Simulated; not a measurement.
## Sb₂Au: energy above lowest point against volume scale

All results are calculated. Free energy against uniform scaling of the volume at fixed shape and fractions; periodic cell, basis, potentials, k mesh and filling as listed.

The cell before it is scaled or strained (space group Fm-3m, No. 225):
```
cell vectors (Å)
   0.0000     3.3280     3.3280
   3.3280     0.0000     3.3280
   3.3280     3.3280     0.0000
atoms (fractions of the cell vectors)
Sb  0.25000  0.25000  0.25000
Sb  0.75000  0.75000  0.75000
Au  0.00000  0.00000  0.00000
```

Settings of every row: functional PBE; dispersion none; potentials all-electron LAPW; k mesh 8x8x8; k shift 0x0x0; occupations fermi dirac; smearing width 0.1 eV; spin none; relativity scalar.

Limits: coarse k mesh, up to 40 meV an atom off; minimum outside the range; no spin-orbit coupling, which can matter with elements this heavy.

| row | volume scale | V (Å³/atom) | energy above lowest point (meV/atom) |
| --- | --- | --- | --- |
| 1 | 0.92 | 22.607 | ? |
| 2 | 0.96 | 23.59 | 134.9 |
| 3 | 1 | 24.573 | 63.5 |
| 4 | 1.04 | 25.556 | 20.4 |
| 5 | 1.08 | 26.539 | 0 |

Question: what energy above lowest point should row 1 give?

Worked fit of energy above lowest point. Take u = (V_r/V)^(2/3) − 1 with V_r = 25.065 Å³ an atom, which is twice the finite (Eulerian) strain; such expansions in the strain, on which the Birch-Murnaghan equation of state is built, carry the rest volume and the bulk modulus. The shown rows have u = 0.04126, 0.0133, -0.01285, -0.03738. Least squares give energy above lowest point = 38.76 + 1650.5 × u + 16447 × u² meV/atom; a straight line predicts inner rows, each left out in turn, worse (root mean square 16 against 0.28 meV/atom). The rows lie off it by 0.0, -0.1, 0.1, 0.0. The withheld row has u = 0.07123, so the fit gives 38.76 + 1650.5 × (0.07123) + 16447 × (0.07123)² = 239.8 meV/atom.

The calculation gave 241.2 meV/atom. The fit lies 1.4 meV/atom (0.58 % of the column's range) below it; its largest miss of a shown row is 0.1 meV/atom. This row lies beyond the range of the fit.

Timing: 5 timed runs behind this (inputs of 3 atoms) needed 35 to 38 s of wall time each (median 37 s), on one thread of Arm Neoverse V2. The hosts were shared with other jobs. The program was a development build.
